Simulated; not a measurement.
# MgSe: the effect of functional

MgSe:

```
CELL_PARAMETERS angstrom
4.27702 0.00000 0.00000
-2.13851 3.70401 0.00000
0.00000 0.00000 6.90642
ATOMIC_POSITIONS crystal
Se 0.33333 0.66667 0.37669
Se 0.66667 0.33333 0.87669
Mg 0.33333 0.66667 0.99831
Mg 0.66667 0.33333 0.49831
```

The cell comes from a database or a generator and needn't be the stable form of this composition.

The cell isn't the ideal one: volume scaled by 1.04.

Alike in all runs:

* Program: an electronic-structure code
* Task: single point
* Potentials or basis: all-electron LAPW, scalar-relativistic
* Cutoff: 197 eV (chosen from the basis error)
* Basis error allowed: 0.002 eV/atom
* k mesh: 7 × 7 × 4
* Occupations: fermi-dirac, width 0.05 eV
* Spin: no spin polarisation

Task: One run gave: gap on the mesh 2.36 eV; pressure -1.9 GPa. Which functional did it use?
A. LDA
B. PBEsol
C. r2SCAN

Result: B.

```tsv
functional	gap on the mesh (eV)	pressure (GPa)
LDA	2.23	-3.3
PBEsol	2.36	-1.9
r2SCAN	3.18	-1.8
```

Wall times with 4 atoms in the input: LDA single point, 13 s; PBEsol single point, 14 s; r2SCAN single point, 16 s. They ran on 2 threads of Arm Neoverse V2. This isn't a like-for-like benchmark. The hosts were shared, and the program was a development build.
